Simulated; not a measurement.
# ThSi2Pt2 (I4/mmm): a series of runs

One crystal, ThSi2Pt2, is run at these levels: revPBE+D4+U; tasks: density of states.

Everything below comes from runs of the program. Logs are shortened: lines on timing, memory, paths and dates and some standing lists are left out, and cuts for length are marked.

### 1 The structure

The structure is tetragonal, space group I4/mmm (No. 139). The conventional cell has a = 4.255 Å, b = 4.255 Å, c = 9.784 Å, α = 90.00°, β = 90.00°, γ = 90.00°. Around Th (site symmetry 4/mmm) lie 8 Pt at 3.24 Å and 10 Si at 3.25 to 3.67 Å. Pt (site symmetry -4m2) is surrounded by 4 Si at 2.45 Å. Si (site symmetry 4mm) is surrounded by 1 Si at 2.45 Å and 4 Pt at 2.45 Å.

### 2 Density of states, revPBE+D4+U, spin-orbit coupling, no magnetisation

input.yaml

```yaml
crystal:
  lattice:
    - [-2.12755, 2.12755, 4.8922]
    - [2.12755, -2.12755, 4.8922]
    - [2.12755, 2.12755, -4.8922]
  atoms:
    - { symbol: Th, position: [0.0, 0.0, 0.0] }
    - { symbol: Pt, position: [0.25, 0.75, 0.5] }
    - { symbol: Pt, position: [0.75, 0.25, 0.5] }
    - { symbol: Si, position: [0.625, 0.625, 0.0] }
    - { symbol: Si, position: [0.375, 0.375, 0.0] }
hamiltonian:
  xc: revpbe
  pseudopotentials: { kind: paw_fr }
  dispersion: d4
  hubbard:
    sites:
      - { species: Pt, l: d, u_eff: 4.0 }
      - { species: Th, l: f, u_eff: 7.0 }
    projectors: ortho-atomic
magnetization:
  noncollinear: true
  spin_orbit: true
kpoints:
  mp_grid: { grid: [9, 9, 9] }
scf:
  occupations: { method: gaussian, width: 0.1 }
  n_extra_bands: 12
output:
  forces: true
  stress: true
  eigenvalues: true
  dos: { projected: false, de: 0.05, nscf_kmesh: { grid: [14, 14, 14] } }
```

Potentials or basis: built-in PAW.

Started as:

```sh
$ dft run input.yaml --threads 2 --pin off --max-ram 5120MiB --backend cpu --events-out ev --progress --plain --runs-dir out
```

Standard output:

```text
Warning: RAYON_NUM_THREADS=2 ignored (pool sized by the plan → 2); use --threads N
scf.n_extra_bands = 12 over 56 filled bands (N_el = 56.0): the run solves 68 bands
Engine: dft, aarch64-unknown-linux-gnu
Pseudopotentials: kind: paw_fr
Pseudopotential: Th, paw_fr, valence charge 12, recommended cutoff 420 eV (normal), Th.paw#standard-fr
Pseudopotential: Pt, paw_fr, valence charge 18, recommended cutoff 420 eV (normal), Pt.paw#standard-fr
Pseudopotential: Si, paw_fr, valence charge 4, recommended cutoff 420 eV (normal), Si.paw#standard-fr
Functional definition: revPBE
  parameter kappa = 1.245
  parameter beta = 0.06672455060314922
  exchange = pbe_x(kappa = kappa, mu = beta*pi^2/3)
  correlation = pbe_c(beta = beta)
non-collinear run that drives no moment, with spin-orbit: no starting moment large enough to seed its density (crystal.atoms[].spin), no starting occupations that ask for one, no magnetisation constraint and no magnetic field, so the semilocal B_xc is pinned to zero
Crystal: 5 atoms, lattice volume = 88.578 Å³
Basis set: ecut = 420 eV, 1713 PW (Γ), exchange–correlation on 80×80×80 points (8 copies of the dense FFT grid, shifted against one another)
Bands: 68, of which v1, the nominal top of the filled ones, is band 56 counted from 1 (55 counted from 0)
Symmetry: 16 space group operations + 16 with time reversal
Magnetic group: BNS 139.532 (UNI 1192), of the structure as read, at distance tolerance 4.5e-5 Å
k-points: 75 of 729
Projection manifold: j_resolved (fully-relativistic pseudo-atomic orbitals)
Non-local potential: Th, projectors of the file, l = 0: 3, l = 1: 4, l = 2: 4, l = 3: 6
Non-local potential: Pt, projectors of the file, l = 0: 3, l = 1: 4, l = 2: 4, l = 3: 2
Non-local potential: Si, projectors of the file, l = 0: 2, l = 1: 4, l = 2: 4
PAW form: soft (Blöchl's): semilocal exchange-correlation on the pseudo side does not see the compensation charge
PAW frozen core: Th, regenerated for the run's functional, and the local potential with it (the file was generated under x = pbe(κ = 0.804, μ = 0.2195149727645171), c = pbe(β = 0.06672455060314922))
PAW frozen core: Pt, regenerated for the run's functional, and the local potential with it (the file was generated under x = pbe(κ = 0.804, μ = 0.2195149727645171), c = pbe(β = 0.06672455060314922))
PAW frozen core: Si, regenerated for the run's functional, and the local potential with it (the file was generated under x = pbe(κ = 0.804, μ = 0.2195149727645171), c = pbe(β = 0.06672455060314922))
PAW one-centre angular grid: Th, 590 points (default); XC on 64 Gauss nodes
PAW one-centre angular grid: Pt, 590 points (default); XC on 64 Gauss nodes
PAW one-centre angular grid: Si, 110 points (default); XC on 64 Gauss nodes
Initial density: superposition of atomic densities (chi_scale 0.1, normalization cell, long waves kept (reshape's long-wave potential 0.00 eV rms))
Initial wavefunctions: pseudopotential atomic-orbital guess
Functional: x = revpbe(κ = 1.245, μ = 0.2195149727645171), c = pbe(β = 0.06672455060314922)
SCF iter   1: F=—  HF=-39739.363791 eV  |F-HF|=—  |Δ(HF+E_count)|=         —  Δρ=1.17e-1  dr2=2.38e1  dr2_m=0.00e0 (ungated)  ethr=3.10e-3  |M|=0.00e0 ∫|m|=0.00e0 μB  |m|>n=0.0e0 m-floor=0.0e0 τ_xc=0.0e0  β_m=0.30  ⟨swp⟩=6.0  Hψ=24418  notcnv=0  defer=4
preconditioner: auto → Kerker (q_TF=auto, 2.528 Å⁻¹)  [metal: Δε(μ)=0.014 eV  Ē_g=8.249 eV  σ=0.100 eV  W_gap=0.08  n_scr=30 (ndim 8)  ℏωp=23.7 eV  f_vac=0.000  D(μ)=3.64/eV (n_scr^D=32)]
spin=Noncollinear: Kerker preconditioning applied to the charge; magnetization (m_x, m_y, m_z) channels mix plain (no charge-response kernel on spin).
SCF iter   2: F=—  HF=-39736.291494 eV  |F-HF|=—  |Δ(HF+E_count)|=    3.07e0  Δρ=5.31e-2  dr2=5.04e0  dr2_m=0.00e0 (ungated)  ethr=3.10e-3  |M|=0.00e0 ∫|m|=0.00e0 μB  |m|>n=0.0e0 m-floor=0.0e0 τ_xc=0.0e0  β_m=0.41  ⟨swp⟩=3.3  Hψ=10853  notcnv=0  defer=354
SCF iter   3: F=—  HF=-39735.475933 eV  |F-HF|=—  |Δ(HF+E_count)|=   8.16e-1  Δρ=1.67e-2  dr2=3.99e-1  dr2_m=0.00e0 (ungated)  ethr=3.10e-3  |M|=0.00e0 ∫|m|=0.00e0 μB  |m|>n=0.0e0 m-floor=0.0e0 τ_xc=0.0e0  β_m=0.69  ⟨swp⟩=3.5  Hψ=8067  notcnv=0  defer=366
SCF iter   4: F=—  HF=-39735.456845 eV  |F-HF|=—  |Δ(HF+E_count)|=   1.91e-2  Δρ=6.49e-3  dr2=5.52e-2  dr2_m=0.00e0 (ungated)  ethr=7.13e-4  |M|=0.00e0 ∫|m|=0.00e0 μB  |m|>n=0.0e0 m-floor=0.0e0 τ_xc=0.0e0  β_m=0.72  ⟨swp⟩=3.2  Hψ=8641  notcnv=0  defer=436
SCF iter   5: F=—  HF=-39735.446300 eV  |F-HF|=—  |Δ(HF+E_count)|=   1.05e-2  Δρ=2.16e-3  dr2=5.03e-3  dr2_m=0.00e0 (ungated)  ethr=9.86e-5  |M|=0.00e0 ∫|m|=0.00e0 μB  |m|>n=0.0e0 m-floor=0.0e0 τ_xc=0.0e0  β_m=0.86  ⟨swp⟩=2.1  Hψ=6924  notcnv=0  defer=432
SCF iter   6: F=—  HF=-39735.445649 eV  |F-HF|=—  |Δ(HF+E_count)|=   6.51e-4  Δρ=2.39e-4  dr2=6.07e-5  dr2_m=0.00e0 (ungated)  ethr=8.98e-6  |M|=0.00e0 ∫|m|=0.00e0 μB  |m|>n=0.0e0 m-floor=0.0e0 τ_xc=0.0e0  β_m=0.93  ⟨swp⟩=2.0  Hψ=7058  notcnv=0  defer=432
SCF iter   7: F=—  HF=-39735.445799 eV  |F-HF|=—  |Δ(HF+E_count)|=   1.50e-4  Δρ=7.32e-5  dr2=7.22e-6  dr2_m=0.00e0 (ungated)  ethr=1.08e-7  |M|=0.00e0 ∫|m|=0.00e0 μB  |m|>n=0.0e0 m-floor=0.0e0 τ_xc=0.0e0  β_m=0.96  ⟨swp⟩=2.0  Hψ=7920  notcnv=0  defer=432
SCF iter   8: F=—  HF=-39735.445798 eV  |F-HF|=—  |Δ(HF+E_count)|=   1.01e-6  Δρ=1.93e-5  dr2=4.85e-7  dr2_m=0.00e0 (ungated)  ethr=1.29e-8  |M|=0.00e0 ∫|m|=0.00e0 μB  |m|>n=0.0e0 m-floor=0.0e0 τ_xc=0.0e0  β_m=0.98  ⟨swp⟩=2.0  Hψ=7660  notcnv=0  defer=432
SCF iter   9: F=-39735.445798 eV  HF=-39735.445798 eV  |F-HF|=3.27e-8  |Δ(HF+E_count)|=   2.52e-8  Δρ=5.24e-6  dr2=5.14e-8  dr2_m=0.00e0 (ungated)  ethr=1.79e-10  |M|=0.00e0 ∫|m|=0.00e0 μB  |m|>n=0.0e0 m-floor=0.0e0 τ_xc=0.0e0  ⟨swp⟩=16.9  Hψ=27786  notcnv=0
SCF 1 converged in 9 iterations: F = -39735.445798 eV  dr2 = 5.14e-8
NSCF: frozen V_eff on 244 k-points
SCF converged after 9 iterations
Magnetization: |M| = 0.0000 μB,  M = (+0.0000, +0.0000, +0.0000) μB
Absolute magnetization: 0.0000 μB (∫|m|)
  site 0: m = (+0.0000, +0.0000, +0.0000) μB, |m| = 0.0000 μB  (R = 1.34 Å)
  site 1: m = (+0.0000, +0.0000, +0.0000) μB, |m| = 0.0000 μB  (R = 1.01 Å)
  site 2: m = (+0.0000, +0.0000, +0.0000) μB, |m| = 0.0000 μB  (R = 1.01 Å)
  site 3: m = (+0.0000, +0.0000, +0.0000) μB, |m| = 0.0000 μB  (R = 1.01 Å)
  site 4: m = (+0.0000, +0.0000, +0.0000) μB, |m| = 0.0000 μB  (R = 1.01 Å)
Free energy (F): -39735.445798 eV
Harris-Foulkes:  -39735.445798 eV  (|F-HF|=3.27e-8)
Internal energy: -39735.435872 eV  (E = F + TS)
E sigma→0 (E₀):  -39735.440835 eV
Entropy (-TS):   -0.009926 eV (-1.985 meV/atom)
Fermi energy:    17.382788 eV
--- Per-component energies (eV) ---
  E_band       = -406.471627
  E_kinetic    = 1600.366923
  E_local      = -5102.654235  (includes V_loc(G=0)·N_el)
  E_nonlocal   = 572.798781
  E_hartree    = 2028.099472
  E_xc         = -1033.818879
  E_vxc        = -888.562080  (∫ρ·V_xc dr)
  E_hubbard    = 3.934932  (on-site DFT+U / exact-exchange correction)
  E_vhub       = -29.425320  (the Hubbard potential's part of the band-sum identity)
  E_paw        = -32137.609890  (= ΣΔE_a)
  E_vpaw       = -615.206403  (= ΣTr[D̂ρ^β])
  E_aug_tail   = 0.000355  (compensation charges beyond the density's cutoff)
  E_ewald      = -5661.781861
  E_disp       = -4.655159  (pairwise vdW)
  E_core_change = -0.116311  (= ΣΔE_core)
  E_smearing   = -0.009926  (= −TS)
  E_closure    = -0.000000  (closes the sum)
  Σ components = -39735.445798   (vs F -39735.445798, Δ=0.00e0)
--- Hubbard shell moments (per corrected site; Tr N, ν in electrons; μ in μ_B) ---
  shell 0: Tr N=0.2255  μ_S=(-0.0000, +0.0000, -0.0000)  μ_L=(-0.0000, -0.0000, +0.0000)  μ=(-0.0000, -0.0000, -0.0000)  ν=0.0013 along (-0.000, +0.000, +1.000)
  shell 1: Tr N=9.1264  μ_S=(+0.0000, -0.0000, +0.0000)  μ_L=(-0.0000, +0.0000, +0.0000)  μ=(-0.0000, +0.0000, +0.0000)  ν=0.0480 (axis n/a)
  shell 2: Tr N=9.1264  μ_S=(-0.0000, +0.0000, +0.0000)  μ_L=(+0.0000, +0.0000, +0.0000)  μ=(-0.0000, +0.0000, +0.0000)  ν=0.0480 (axis n/a)
--- Forces (eV/Å), atoms counted from 1 ---
  atom   1  Th     0.00000000     0.00000000     0.00000000
  atom   2  Pt    -0.00000000    -0.00000000     0.00000000
  atom   3  Pt     0.00000000    -0.00000000     0.00000000
  atom   4  Si     0.00000000    -0.00000000    -0.83337793
  atom   5  Si    -0.00000000    -0.00000000     0.83337793
  max |Σ_I F_I| component: 2.22e-16 eV/Å
--- Stress (GPa, compression-positive) ---
        3.360227      -0.000000       0.000000
       -0.000000       3.360227      -0.000000
       -0.000000      -0.000000       4.389291
  P = ⅓ Tr σ = 3.7032 GPa (37.032 kbar)
--- Band table (eV; the first three rows and the last of 75) ---
  k-point 0: bands = ["-80.2208", "-80.2208", "-80.2070", "-80.2070", "-45.6312", "-45.6312", "-45.6031", "-45.6031", "-30.8209", "-30.8209", "-30.7595", "-30.7595", "-30.7332", "-30.7332", "-30.6874", "-30.6874", "-22.9077", "-22.9077", "-6.5722", "-6.5722", "0.9576", "0.9576", "1.1045", "1.1045", "5.8575", "5.8575", "8.3292", "8.3292", "9.8122", "9.8122", "10.5090", "10.5090", "11.0086", "11.0086", "11.3159", "11.3159", "12.6626", "12.6626", "13.1941", "13.1941", "13.2999", "13.2999", "14.1937", "14.1937", "14.2922", "14.2922", "14.3291", "14.3291", "14.8754", "14.8754", "15.3304", "15.3304", "15.4714", "15.4714", "15.7468", "15.7468", "18.6009", "18.6009", "18.6366", "18.6366", "19.5879", "19.5879", "19.7182", "19.7182", "20.7937", "20.7937", "21.3813", "21.3813"]
  k-point 1: bands = ["-80.2200", "-80.2200", "-80.2082", "-80.2082", "-45.6297", "-45.6297", "-45.6050", "-45.6050", "-30.8142", "-30.8142", "-30.7576", "-30.7576", "-30.7360", "-30.7360", "-30.6951", "-30.6951", "-22.9055", "-22.9055", "-6.5813", "-6.5813", "0.9358", "0.9358", "1.0421", "1.0421", "6.1454", "6.1454", "8.4352", "8.4352", "10.0200", "10.0200", "10.5389", "10.5389", "10.9896", "10.9896", "11.3622", "11.3622", "12.4189", "12.4189", "12.8794", "12.8794", "13.1306", "13.1306", "13.6529", "13.6529", "14.1090", "14.1090", "14.2927", "14.2927", "14.4978", "14.4978", "15.5522", "15.5522", "15.7577", "15.7577", "16.0788", "16.0788", "17.4415", "17.4415", "19.0634", "19.0634", "20.1135", "20.1135", "20.3402", "20.3402", "21.4055", "21.4055", "21.7350", "21.7350"]
  k-point 2: bands = ["-80.2178", "-80.2178", "-80.2115", "-80.2115", "-45.6256", "-45.6256", "-45.6096", "-45.6096", "-30.8023", "-30.8023", "-30.7513", "-30.7513", "-30.7468", "-30.7468", "-30.7055", "-30.7055", "-22.9009", "-22.9009", "-6.6025", "-6.6025", "0.8679", "0.8679", "0.9386", "0.9386", "6.8216", "6.8216", "8.7066", "8.7066", "9.9900", "9.9900", "10.8075", "10.8075", "11.1929", "11.1929", "11.5978", "11.5978", "11.8091", "11.8091", "12.0437", "12.0437", "12.9463", "12.9463", "13.1320", "13.1320", "13.6437", "13.6437", "14.0628", "14.0628", "14.3221", "14.3221", "15.8287", "15.8287", "16.0947", "16.0947", "16.2279", "16.2279", "16.8077", "16.8077", "20.0632", "20.0632", "20.3089", "20.3089", "21.0354", "21.0354", "21.3607", "21.3607", "21.5758", "21.5758"]
  k-point 74: bands = ["-80.2203", "-80.2203", "-80.2140", "-80.2140", "-45.6274", "-45.6274", "-45.6049", "-45.6049", "-30.8139", "-30.8139", "-30.7539", "-30.7539", "-30.7361", "-30.7361", "-30.6926", "-30.6926", "-22.9041", "-22.9041", "-6.5766", "-6.5766", "0.8278", "0.8278", "1.1132", "1.1132", "7.0853", "7.0853", "7.5038", "7.5038", "10.2366", "10.2366", "10.5734", "10.5734", "10.6471", "10.6471", "11.1162", "11.1162", "11.7275", "11.7275", "12.2582", "12.2582", "12.8434", "12.8434", "12.9638", "12.9638", "14.0262", "14.0262", "14.8463", "14.8463", "15.3785", "15.3785", "16.4673", "16.4673", "17.3508", "17.3508", "17.8248", "17.8248", "19.0587", "19.0587", "19.6303", "19.6303", "20.0242", "20.0242", "20.3703", "20.3703", "20.6661", "20.6661", "21.1569", "21.1569"]
Occupation matrices written to <dir>
```

Run time: 3.9 min. Hardware: 2 threads of Arm Neoverse V2, shared host; peak memory 3.1 GiB.

What came out:

| Item | Value |
| --- | --- |
| Free energy | -39735.4458 eV |
| Pressure | 3.7 GPa |
| Largest force | 0.833 eV/Å |
| Band gap on the k mesh | none (metal or under the smearing width) |
| Density of states at the Fermi level | 1.87 states/eV per cell |

Forces on the atoms (eV/Å):
```
Th   0.000  0.000  0.000
Pt   0.000  0.000  0.000
Pt   0.000  0.000  0.000
Si   0.000  0.000 -0.833
Si   0.000  0.000  0.833
```

Stress tensor (GPa, compression positive):
```
3.36 0.00 0.00
0.00 3.36 0.00
0.00 0.00 4.39
```

States per cell in windows of 0.5 eV (zero at the Fermi level; states under -8 eV left out):
```
from (eV)  total
     -8.0   0.12
     -7.5   1.41
     -7.0   2.41
     -6.5   2.54
     -6.0   2.85
     -5.5   2.61
     -5.0   3.17
     -4.5   2.59
     -4.0   2.48
     -3.5   1.19
     -3.0   0.48
     -2.5   1.08
     -2.0   1.06
     -1.5   1.68
     -1.0   1.42
     -0.5   0.99
      0.0   0.81
      0.5   0.63
      1.0   0.68
      1.5   1.07
      2.0   1.32
      2.5   1.39
      3.0   1.76
      3.5   2.44
      4.0   1.84
      4.5   0.00
      5.0   0.00
      5.5   0.00
      6.0   0.00
      6.5   0.00
      7.0   0.00
      7.5   0.00
```

Caveat: the magnetic or orbital state may not be the lowest; the cell's inner coordinates are idealised or old, which leaves forces on the atoms; U without spin polarisation on a metal has little footing; pairwise dispersion overbinds metals, which lowers pressure and volume; the PAW data sets come from PBE, with cores solved anew for the run's functional, which leaves a small shift of forces and pressure; the U is typed as a test and isn't derived for this compound.

### 3 Density of states, revPBE+D4+U, spin-orbit coupling, no magnetisation

Changes to input.yaml since step 2:

```diff
@@ -6,7 +6,7 @@
   atoms:
-    - { symbol: Th, position: [0.0, 0.0, 0.0] }
-    - { symbol: Pt, position: [0.25, 0.75, 0.5] }
-    - { symbol: Pt, position: [0.75, 0.25, 0.5] }
-    - { symbol: Si, position: [0.625, 0.625, 0.0] }
-    - { symbol: Si, position: [0.375, 0.375, 0.0] }
+    - { symbol: Th, position_ang: [0.0, 0.0, 0.0] }
+    - { symbol: Pt, position_ang: [2.12755, 0.0, 2.4461] }
+    - { symbol: Pt, position_ang: [0.0, 2.12755, 2.4461] }
+    - { symbol: Si, position_ang: [0.0, 0.0, 6.11525] }
+    - { symbol: Si, position_ang: [0.0, 0.0, 3.66915] }
 hamiltonian:
```

Potentials or basis: built-in PAW.

Started as:

```sh
$ dft run input.yaml --threads 2 --pin off --max-ram 5120MiB --backend cpu --events-out ev --progress --plain --runs-dir out
```

It took 3.9 min on 2 threads of Arm Neoverse V2, shared host; peak memory 3 GiB.

The run converged. Its results:

```
Free energy                          : -39735.4458 eV
Pressure                             : 3.7 GPa
Largest force                        : 0.833 eV/Å
Band gap on the k mesh               : none (metal or under the smearing width)
Density of states at the Fermi level : 1.87 states/eV per cell
```

Forces on the atoms (eV/Å):
```
Th   0.000  0.000  0.000
Pt   0.000  0.000  0.000
Pt   0.000  0.000  0.000
Si   0.000  0.000 -0.833
Si   0.000  0.000  0.833
```

Stress tensor (GPa, compression positive):
```
3.36 0.00 0.00
0.00 3.36 0.00
0.00 0.00 4.39
```

Levels at points of the mesh, in eV from the Fermi level:
| k point | band 54 | band 55 | band 56 | band 57 | band 58 | band 59 |
| --- | --- | --- | --- | --- | --- | --- |
| (0.00, 0.00, 0.00) | -1.91 | -1.64 | -1.64 | 1.22 | 1.22 | 1.25 |

States per cell in windows of 1 eV (zero at the Fermi level; states under -8 eV left out):
| from (eV) | total |
| --- | --- |
| -8.0 | 1.53 |
| -7.0 | 4.95 |
| -6.0 | 5.46 |
| -5.0 | 5.76 |
| -4.0 | 3.68 |
| -3.0 | 1.56 |
| -2.0 | 2.74 |
| -1.0 | 2.41 |
| 0.0 | 1.43 |
| 1.0 | 1.74 |
| 2.0 | 2.71 |
| 3.0 | 4.20 |
| 4.0 | 1.84 |
| 5.0 | 0.00 |
| 6.0 | 0.00 |
| 7.0 | 0.00 |

Caveat: the magnetic or orbital state may not be the lowest; the cell's inner coordinates are idealised or old, which leaves forces on the atoms; U without spin polarisation on a metal has little footing; pairwise dispersion overbinds metals, which lowers pressure and volume; the PAW data sets come from PBE, with cores solved anew for the run's functional, which leaves a small shift of forces and pressure; the U is typed as a test and isn't derived for this compound.
